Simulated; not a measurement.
**ZnO: from supercell energies to defect levels (F on the O site)**

Method: DFT PBE, scalar-relativistic, plane waves, PAW. Run with 420 eV cutoff, 2×2×2 k-mesh, shifted by half a step, Gaussian smearing of 0.01 eV, collinear spin in charge 0 alone.

Host crystal, relaxed:

```
Zn O
1.0
     3.27939    0.00000    0.00000
    -1.63970    2.84004    0.00000
     0.00000    0.00000    5.29323
Zn O
2 2
Direct
  0.66667 0.33333 0.50060
  0.33333 0.66667 0.00060
  0.66667 0.33333 0.87971
  0.33333 0.66667 0.37971
```

The F on the O site was set at (0.667, 0.333, 0.880) of the host cell, in a supercell of 48 sites (592 Å³), relaxed at fixed cell in each charge q. The host's Kohn–Sham gap is 0.74 eV and its static dielectric constant 10.9 (mean). For each charge: the supercell's free energy over the neutral one with q electrons exchanged at the valence band top, F(q) − F(0) + qE_v; the image-charge term; and the term that aligns the potential far from the defect with the host's.

```
 q F(q) − F(0) + qE_v (eV) image charge (eV) alignment (eV)
+1                   -1.886              0.224          -0.045
 0                    0.000              0.000           0.000
-1                    1.952              0.224          -0.144
```

**Question.** Add the terms and find the levels between neighbouring charges, ε(q/q′) = [A(q′) − A(q)]/(q − q′), with and without the two corrections.

**Answer.** A(q): -1.707 eV for +1, 0.000 eV for 0, 2.032 eV for -1.
```
 level corrected (eV over E_v) uncorrected (eV)
(+1/0)                     1.71              1.89
(0/-1)                     2.03              1.95
```

As a check, a point charge in a simple cubic cell of this volume has q²αe²/(2εL) = 0.223 q² eV (e² = 14.40 eV Å, α = 2.837, L = 8.39 Å); the shape of the real cell and the anisotropy of ε can change it somewhat. The term grows as q², so it pushes donor levels down and acceptor levels up. The program doubts the alignment for q = -1, so levels beside it are uncertain by about that term.

**Question.** Which of these charges is lowest with the Fermi level at the valence band top, at mid-gap and at the conduction band bottom?

**Answer.** The line A(q) + qE_F that lies lowest gives the charge: +1 at E_F = 0.00 eV, +1 at E_F = 0.37 eV, +1 at E_F = 0.74 eV. (+1/0) and (0/-1) fall outside this Kohn–Sham gap, so the change of charge isn't reached within it; the real gap is usually wider and may hold a localised level, while a level that comes from a carrier in the host's bands only marks the band edge and moves with it. In charge 0 the cell has partly filled levels, from a carrier spread over the host's bands, a defect level that the small cell broadens into a band, or a degenerate defect level that the symmetric start can't split, so the levels beside it are doubtful. In charge 0 the extra carrier may sit in the host's bands, sampled away from their edge; a term of -0.96 eV would put the level beside it at that edge (it also undoes corrections that don't apply to a spread carrier) and isn't included above. In charge -1 the extra carrier may sit in the host's bands, sampled away from their edge; a term of -2.19 eV would put the level beside it at that edge (it also undoes corrections that don't apply to a spread carrier) and isn't included above. Charges beyond those computed could lie lower near the band edges.

**Question.** The neutral defect forms at 0.01 eV with atoms taken from and returned to the elements. What are the formation energies at those three Fermi levels, and what share of sites would hold the defect at 1200 K with E_F at mid-gap, if the host still stood at that temperature?

**Answer.** E_f = E_f(0) + A(q) + qE_F = -1.70, -1.32, -0.95 eV. With E_f this low the dilute formula fails: the defect would form in large numbers and pin the Fermi level, or these chemical potentials lie outside the host's range of stability. Both elements stand at their elemental potentials, a limit that the host or competing compounds often put out of reach. The small cell and the narrow Kohn–Sham gap leave errors of tenths of an eV or more.

Time and hardware: 7 of the runs behind this (inputs of 2 to 48 atoms) needed 3.8 s to 4 min of wall time each (median 39 s), on 1 to 4 threads of Arm Neoverse V1 (where recorded). For example: PBE single point, 22 s on 4 threads; PBE relaxation (3 runs), 77 s to 4 min each on 4 threads. Launch command of the longest: `dft run input.yaml --threads 4 --pin off --max-ram 10240MiB --backend cpu --events-out ev --progress --plain --runs-dir out`. Each time covers all that its run computed. Some machines were shared, so the times are rough. The program was a development build.
